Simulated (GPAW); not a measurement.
The system is CdS (Greenockite).

```
Cd S
1.0
     4.15000    0.00000    0.00000
    -2.07500    3.59401    0.00000
     0.00000    0.00000    6.73700
Cd S
2 2
Direct
  0.66667 0.33333 0.50000
  0.33333 0.66667 0.00000
  0.66667 0.33333 0.87500
  0.33333 0.66667 0.37500
```

- Program: GPAW 26.7.0
- Task: relaxation of cell and atoms
- Functional: PBEsol
- Dispersion: D3(BJ)+ATM
- Potentials or basis: PAW data sets generated in the run's folder for this functional
- Cutoff: 600 eV
- Basis: pw
- k mesh: 6 × 6 × 3
- Occupations: fermi-dirac, width 0.05 eV
- Spin: no spin polarisation

At the start: pressure -2.7 GPa; volume 25.12 Å³/atom.

Q: Where does the relaxation end?

A: Over 6 steps the energy falls by 9.5 meV/atom and the volume is 24.03 Å³/atom (-4.3 %); space group P6_3mc (No. 186, to 0.05 Å).

The path:
| step | energy change (eV) | largest force (eV/Å) | pressure (GPa) | volume (Å³) |
| --- | --- | --- | --- | --- |
| 1 | 0.0000 | 0.0641 | -2.68 | 100.48 |
| 2 | -0.0074 | 0.0536 | -2.44 | 100.03 |
| 3 | -0.0376 | 0.0494 | 0.11 | 95.92 |
| 4 | -0.0380 | 0.0341 | -0.07 | 96.18 |
| 5 | -0.0381 | 0.0239 | -0.08 | 96.20 |
| 6 | -0.0382 | 0.0021 | -0.03 | 96.13 |

Final structure:
```
CELL_PARAMETERS angstrom
4.08628 0.00000 0.00000
-2.04314 3.53882 0.00000
0.00000 0.00000 6.64788
ATOMIC_POSITIONS crystal
Cd 0.66667 0.33333 0.49923
Cd 0.33333 0.66667 0.99923
S 0.66667 0.33333 0.87577
S 0.33333 0.66667 0.37577
```

Caveat: the real-space grid changes only in steps as the cell moves.

Run time: the GPAW run behind this (4 atoms in its input) took 3.3 min on one thread of Arm Neoverse V1. The host was shared, so the time is rough.
